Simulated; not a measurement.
Input of a run:

input.yaml

```yaml
crystal:
  lattice:
    - [3.20775807, 0.0, 0.0]
    - [0.0, 3.20775807, 0.0]
    - [0.0, 0.0, 3.20775807]
  atoms:
    - { symbol: Au, position: [0.0, 0.0, 0.0] }
    - { symbol: Mn, position: [0.5, 0.5, 0.5], spin: 4.0 }
kpoints:
  mp_grid: { grid: [8, 8, 8] }
scf:
  occupations: { method: fermi_dirac, width: 0.05 }
hamiltonian:
  xc: pbe
  pseudopotentials: { kind: all_electron, lapw: { basis_error: 0.001 } }
magnetization:
  spin_polarized: true
output:
  forces: true
  stress: true
  eigenvalues: true
```

Potentials or basis: all-electron LAPW, scalar-relativistic.

Command:

```sh
$ dft run input.yaml --threads 2 --pin off --max-ram 6144MiB --backend cpu --events-out ev --progress --plain --runs-dir out
```

Problem. What does it give for the site moments?

Solution. Au +0.06; Mn +3.96 μB.

Problem. What does it give for the net moment?

Solution. 4.06 μB per cell.

Problem. Estimate the band gap on the k mesh.

Solution. None (metal or under the smearing width).

Problem. Predict the pressure.

Solution. 0.6 GPa.

Spin-orbit coupling is left out, which matters for the levels of Au.

The PBE single point behind this (2 atoms in its input) took 15 s of wall time on 2 threads of Arm Neoverse V2, with a peak memory of 0.49 GiB. The host was shared, so the time is rough. The program was a development build.
